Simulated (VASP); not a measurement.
# EuS (Fm-3m) in VASP: single point with PBE

Aim: the single point of EuS with PBE.

Program: VASP 6.6.1. These are calculated values, not measurements. Logs are shortened: lines on timing, memory, paths and dates and some standing lists are left out, and cuts for length are marked.

**The experiment to reproduce.**

From “Crystal-field mediated electronic transitions of EuS up to 35 GPa”, 2022, pmc:8786971, for a powder of EuS at 300 K: band gap 1.72 eV (optical).

How close the calculation comes is told below.

## 1. Starting point

It takes space group Fm-3m (No. 225, cubic). The conventional cell has a = 5.957 Å, b = 5.957 Å, c = 5.957 Å, α = 90.00°, β = 90.00°, γ = 90.00°. Eu (site symmetry m-3m) has 6 S at 2.98 Å as nearest neighbours. S (site symmetry m-3m) has 6 Eu at 2.98 Å as nearest neighbours.

## 2. Single point, PBE, collinear spin, typed start

The input, INCAR:

```
SYSTEM = EuS
PREC = Accurate ; ENCUT = 520
EDIFF = 1E-7 ; ISMEAR = -1
SIGMA = 0.03 ; LREAL = .FALSE.
LASPH = .TRUE. ; NELM = 150
ALGO = Fast ; ISIF = 2
LWAVE = .FALSE. ; LCHARG = .FALSE.
ISPIN = 2 ; MAGMOM = 7 0
LORBIT = 11 ; LMAXMIX = 6
GGA = PE ; NBANDS = 22
```

The input, KPOINTS:

```
Automatic mesh
0
G
  12 12 12
  0 0 0
```

The input, POSCAR:

```
EuS
1.0
    0.0000000000      2.9785000000      2.9785000000
    2.9785000000      0.0000000000      2.9785000000
    2.9785000000      2.9785000000      0.0000000000
Eu S
1 1
Direct
    0.0000000000      0.0000000000      0.0000000000
    0.5000000000      0.5000000000      0.5000000000
```

Potentials or basis: VASP PAW PBE potentials, release 64 (Eu, S).

Run with:

```
cat potpaw_PBE.64/Eu/POTCAR potpaw_PBE.64/S/POTCAR > POTCAR
mpirun -np 1 vasp_std > vasp.out
```

OUTCAR:

```text
SYSTEM = EuS
   PREC = Accurate
   ENCUT = 520
   EDIFF = 1E-7
   ISMEAR = -1
   LREAL = .FALSE.
   LASPH = .TRUE.
   NELM = 150
   ISIF = 2
   ISPIN = 2
   LORBIT = 11
   GGA = PE

 ion  position               nearest neighbor table
   1  0.000  0.000  0.000-   2 2.98   2 2.98   2 2.98   2 2.98   2 2.98   2 2.98
   2  0.500  0.500  0.500-   1 2.98   1 2.98   1 2.98   1 2.98   1 2.98   1 2.98

  LATTYP: Found a face centered cubic cell.
 ALAT       =     5.9570000000

  Lattice vectors:

 A1 = (   0.0000000000,   2.9785000000,   2.9785000000)
 A2 = (   2.9785000000,   0.0000000000,   2.9785000000)
 A3 = (   2.9785000000,   2.9785000000,   0.0000000000)

Analysis of symmetry for initial positions (statically):
=====================================================================
 Subroutine PRICEL returns:
 Original cell was already a primitive cell.

 Routine SETGRP: Setting up the symmetry group for a
 face centered cubic supercell.

 Subroutine GETGRP returns: Found 48 space group operations
 (whereof 48 operations were pure point group operations)
 out of a pool of 48 trial point group operations.

The static configuration has the point symmetry O_h .

Analysis of symmetry for dynamics (positions and initial velocities):
=====================================================================
 Subroutine PRICEL returns:
 Original cell was already a primitive cell.

 Routine SETGRP: Setting up the symmetry group for a
 face centered cubic supercell.

 Subroutine GETGRP returns: Found 48 space group operations
 (whereof 48 operations were pure point group operations)
 out of a pool of 48 trial point group operations.

The dynamic configuration has the point symmetry O_h .

Analysis of structural, dynamic, and magnetic symmetry:
=====================================================================
 Subroutine PRICEL returns:
 Original cell was already a primitive cell.

 Routine SETGRP: Setting up the symmetry group for a
 face centered cubic supercell.

 Subroutine GETGRP returns: Found 48 space group operations
 (whereof 48 operations were pure point group operations)
 out of a pool of 48 trial point group operations.

The overall configuration has the point symmetry O_h .

[... 116 lines left out ...]
   IMIX   =      4    mixing-type and parameters
     AMIX     =   0.40;   BMIX     =  1.00
     AMIX_MAG =   1.60;   BMIX_MAG =  1.00
  volume/ion in A,a.u.               =      26.42       178.32
  Fermi-wavevector in a.u.,A,eV,Ry     =   1.240633  2.344456 20.941667  1.539169
  Thomas-Fermi vector in A             =   2.375065
   LORBIT       =     11    0 simple, 1 ext, 2 COOP (PROOUT), +10 PAW based schemes
   GGA     = PE    functional components
   LHFCALC =     F    Hartree Fock is set to
   AEXX    =    0.0000 exact exchange contribution
   IVDW    =     0    specifies the selected vdW correction
   LEPSILON=     F    determine dielectric tensor
   LRPA    =     F    only Hartree local field effects (RPA)
 spin polarized calculation
 RMM-DIIS sequential band-by-band and
  energy-cutoff  :      520.00
  volume of cell :       52.85
 maximum number of plane-waves:      1435
   NGX = 15   NGY = 15   NGZ = 15

 number of electron      23.0000004 magnetization       6.9867901

 Free energy of the ion-electron system (eV)
  ---------------------------------------------------
  ext. energy  EPLUGINS =         0.00000000
  ---------------------------------------------------
  free energy    TOTEN  =       -19.89813299 eV

  energy without entropy =      -19.89502160  energy(sigma->0) =      -19.89657730

 E-fermi :   4.2876     XC(G=0):  -9.6354

 val. band max:        4.2833354664   @ k =   0.5000   0.4167   0.0000
 cond. band min:       4.2923342011   @ k =   0.0833   0.0000   0.0000
 fundamental gap:      0.0089987347
 Fermi energy:         4.2875594110

 spin component 1

 k-point     1 :       0.0000    0.0000    0.0000
  band No.  band energies     occupation
      1     -37.2108      1.00000
      2     -15.9248      1.00000
      3     -15.9248      1.00000
      4     -15.9248      1.00000
      5      -9.1819      1.00000
      6       1.5225      1.00000
[... 589 lines left out ...]
     21      10.4483      0.00000
     22      11.4989      0.00000

 [... further k-points ...]

 spin component 2

 k-point     1 :       0.0000    0.0000    0.0000
  band No.  band energies     occupation
      1     -34.1256      1.00000
      2     -13.6654      1.00000
      3     -13.6654      1.00000
      4     -13.6654      1.00000
      5      -9.1773      1.00000
      6       1.6704      1.00000
[... 589 lines left out ...]
     21      11.5975      0.00000
     22      12.2282      0.00000

 [... further k-points ...]

------------------------ aborting loop because EDIFF is reached ----------------------------------------

  FORCE on cell =-STRESS in cart. coord.  units (eV):
  Direction    XX          YY          ZZ          XY          YZ          ZX
  --------------------------------------------------------------------------------------
  -------------------------------------------------------------------------------------
  Total       -0.9240423     -0.9240423     -0.9240423     -0.0000000     -0.0000000      0.0000000
  in kB      -28.0142892    -28.0142892    -28.0142892     -0.0000000     -0.0000000      0.0000000
  external PRESSURE =     -28.0142892 kB  Pullay stress =       0.0000000 kB

 VOLUME and BASIS-vectors are now :
 -----------------------------------------------------------------------------
  energy-cutoff  :      520.00
  volume of cell :       52.85
      direct lattice vectors                 reciprocal lattice vectors
     0.000000000  2.978500000  2.978500000    -0.167869733  0.167869733  0.167869733
     2.978500000  0.000000000  2.978500000     0.167869733 -0.167869733  0.167869733
     2.978500000  2.978500000  0.000000000     0.167869733  0.167869733 -0.167869733

 POSITION                                       TOTAL-FORCE (eV/Angst)
 -----------------------------------------------------------------------------------
      0.00000      0.00000      0.00000         0.000000      0.000000     -0.000000
      2.97850      2.97850      2.97850         0.000000     -0.000000      0.000000
 -----------------------------------------------------------------------------------
    total drift:                                0.000000     -0.000000     -0.000000

  FREE ENERGIE OF THE ION-ELECTRON SYSTEM (eV)
  ---------------------------------------------------
  free  energy   TOTEN  =       -19.8981329928 eV

  energy  without entropy=      -19.8950216032  energy(sigma->0) =      -19.89657730

 total charge

# of ion       s       p       d       f       tot
--------------------------------------------------
    1        2.027   5.757   0.305   6.657  14.746
    2        1.316   2.430   0.000   0.000   3.746
--------------------------------------------------
tot          3.343   8.188   0.305   6.657  18.492

 magnetization (x)

# of ion       s       p       d       f       tot
--------------------------------------------------
    1       -0.015  -0.114   0.093   6.626   6.591
    2       -0.007  -0.066   0.000   0.000  -0.073
--------------------------------------------------
tot         -0.022  -0.180   0.093   6.626   6.518
```

stdout:

```text
POSCAR found type information on POSCAR EuS
 POSCAR found :  2 types and       2 ions
 scaLAPACK will be used
 LDA part: xc-table for (Slater+PW92), standard interpolation
 POSCAR, INCAR and KPOINTS ok, starting setup
 FFT: planning ... GRIDC
 FFT: planning ... GRID_SOFT
 FFT: planning ... GRID
 WAVECAR not read
[... 103 lines left out ...]
WARNING in EDDRMM: call to ZHEGV failed, returncode =   8  4      3
WARNING in EDDRMM: call to ZHEGV failed, returncode =   8  4      2
WARNING in EDDRMM: call to ZHEGV failed, returncode =   8  4      5
WARNING in EDDRMM: call to ZHEGV failed, returncode =   8  4      3
WARNING in EDDRMM: call to ZHEGV failed, returncode =   8  4      3
WARNING in EDDRMM: call to ZHEGV failed, returncode =   8  4      2
WARNING in EDDRMM: call to ZHEGV failed, returncode =   8  4      4
 num prob  num prob WARNING in EDDRMM: call to ZHEGV failed, returncode =   8  4      3
WARNING in EDDRMM: call to ZHEGV failed, returncode =   8  4      2
WARNING in EDDRMM: ca
```

Run time: 3.3 min. Hardware: 1 thread of Intel Xeon 6975P-C (Granite Rapids), shared host; peak memory 0.32 GiB.

What came out:

```yaml
Free_energy: -19.8981 eV
Pressure: -2.8 GPa
Band_gap_on_the_k_mesh: none (metal or under the smearing width)
Net_moment: 6.99 μB per cell
Site_moments: Eu +6.59; S -0.07 μB
Valence_electrons_inside_the_program's_atomic_spheres: Eu 14.75; S 3.75
```

Caveat: spin-orbit coupling is left out, which moves the levels of the heavy elements; a cell with one magnetic atom can't hold antiferromagnetic order, which such compounds often take; without U or exact exchange the f levels are misplaced, which can close gaps and shift moments and volumes.

## 3. Comparison with measurements

Step 2. Against the measured gap of EuS, 1.72 eV (optical; 300 K; powder; “Crystal-field mediated electronic transitions of EuS up to 35 GPa”, 2022, pmc:8786971), the calculated 0.00 eV is off by -1.72 eV. So large a miss can be the level of theory's own, or it may mean another phase, state or a wrong row. Spin-orbit coupling on Eu is left out. The value is that of PBE on a finite k mesh, which can miss the band edges, without temperature or zero-point motion. Semilocal functionals fall short of measured gaps as a rule. The run's magnetic order (collinear spin, typed start) needn't be the measured crystal's.
